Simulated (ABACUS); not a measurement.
The system is SiRu.

```
Ru Si
1.0
     2.91612    0.00000    0.00000
     0.00000    2.91612    0.00000
     0.00000    0.00000    2.91612
Ru Si
1 1
Direct
  0.00000 0.00000 0.00000
  0.50000 0.50000 0.50000
```

The cell comes from a database or a generator and needn't be the stable form of this composition.

* Program: ABACUS 3.10.1
* Task: single point
* Functional: PBEsol
* Potentials or basis: PseudoDojo NC SR 0.4.1 PBEsol standard
* Cutoff: 1143 eV
* Density cutoff: 4572 eV
* Basis: plane waves
* k mesh: 9 × 9 × 9
* Occupations: fermi-dirac, width 0.05 eV
* Spin: no spin polarisation

On this cell: pressure -1.3 GPa; largest force zero by symmetry; band gap on the k mesh none (metal or under the smearing width).

The same run follows on a disturbed copy (atoms moved at random, drawn with an rms of 0.05 Å):

```xyz
2
Lattice="2.9161 0.0000 0.0000 0.0000 2.9161 0.0000 0.0000 0.0000 2.9161" Properties=species:S:1:pos:R:3 pbc="T T T"
Ru   -0.0197   -0.0371   -0.0219
Si    1.4469    1.4952    1.4865
```

Problem. What does the disturbed cell give?

Solution. The energy (extrapolated to zero smearing) moves by +10.1 meV/atom; pressure -0.5 GPa; largest force 0.449 eV/Å; band gap on the k mesh none (metal or under the smearing width).

Forces on the atoms (eV/Å):
```
Ru   0.043  0.369  0.252
Si  -0.043 -0.369 -0.252
```

Stress tensor (GPa, compression positive):
```
-0.46  0.17  0.11
 0.17 -0.62  0.98
 0.11  0.98 -0.53
```

Time and hardware: of two timed runs behind this (PBEsol single point; inputs of 2 atoms), the shorter needed 5.4 s of wall time and the longer 47 s, on 4 MPI ranks of AMD EPYC 7R43 (Zen 3). Launch command: `OMP_NUM_THREADS=1 mpirun -np 4 abacus > log`. The hosts were shared, so the times are rough.
